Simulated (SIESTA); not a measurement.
Pt in SIESTA: the effect of basis

Crystal: Pt.

```xyz
1
Lattice="0.0000 1.9609 1.9609 1.9609 0.0000 1.9609 1.9609 1.9609 0.0000" Properties=species:S:1:pos:R:3 pbc="T T T"
Pt    0.0000    0.0000    0.0000
```

Alike in all runs:

- Program: SIESTA 5.4.2
- Task: band structure
- Functional: PBE
- Potentials or basis: PseudoDojo 0.4 standard (PBE files)
- Grid cutoff: 800 Ry
- Energy shift: 0.003 Ry
- k mesh: 12 × 12 × 12
- Occupations: fermi-dirac, width 0.05 eV
- Spin: no spin polarisation

**Question.** One run gave: pressure 17.9 GPa. Which basis did it use?
A. SZ
B. TZDP
C. DZDP
D. DZP
E. SZP

**Answer.** E.

```csv
basis,pressure (GPa)
SZ,34.9
SZP,17.9
DZ,8.8
DZP,12.8
DZDP,13.8
TZP,14.1
TZDP,14.4
```

Caveats: short orbitals over semicore shells can move pressures by several GPa; the basis of atomic orbitals isn't converged, which shifts pressures, moduli and gaps; the basis has no polarisation orbitals (some runs); the pressure on the cell as given is tens of GPa (some runs).

Time and hardware: 6 timed runs behind this (PBE band structure) took 7.8 to 62 s of wall time each (median 39 s), on one thread of Intel Xeon Platinum 8488C (Sapphire Rapids). Launch command of the longest: `siesta < Pt.fdf > Pt.out 2>&1`. The hosts were shared with other jobs.
